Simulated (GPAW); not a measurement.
The system is CuI (Marshite).

```
CELL_PARAMETERS angstrom
0.00000 3.03150 3.03150
3.03150 0.00000 3.03150
3.03150 3.03150 0.00000
ATOMIC_POSITIONS crystal
I 0.00000 0.00000 0.00000
Cu 0.75000 0.75000 0.75000
```

* Program: GPAW 26.7.0
* Task: relaxation of cell and atoms
* Functional: LDA
* Potentials or basis: the program's PAW data sets (release 1.2.1) made for this functional
* Cutoff: 600 eV
* Basis: pw
* k mesh: 8 × 8 × 8
* Occupations: fermi-dirac, width 0.05 eV
* Spin: no spin polarisation

At the start: pressure -3.9 GPa; volume 27.86 Å³/atom.

Problem. Where does the relaxation end?

Solution. Over 4 steps the energy falls by 29.8 meV/atom and the volume is 25.57 Å³/atom (-8.2 %); space group F-43m (No. 216, to 0.05 Å).

Step by step:
```csv
step,energy change (eV),largest force (eV/Å),pressure (GPa),volume (Å³)
1,0.0000,0.0000,-3.90,55.72
2,-0.0179,0.0000,-3.37,54.92
3,-0.0582,0.0000,0.66,50.50
4,-0.0597,0.0000,-0.08,51.15
```

Final structure:
```
I Cu
1.0
     0.00000    2.94621    2.94621
     2.94621    0.00000    2.94621
     2.94621    2.94621    0.00000
I Cu
1 1
Direct
  0.00000 0.00000 0.00000
  0.75000 0.75000 0.75000
```

Caveat: with this Cu data set, volumes or pressures lay over 1.5 % or 2 GPa off other programs in two to four cells of ten; the real-space grid changes only in steps as the cell moves.

Timing: the LDA cell relaxation behind this (2 atoms in its input) took 51 s on one thread of Intel Xeon Platinum 8375C (Ice Lake). The host was shared with other jobs.
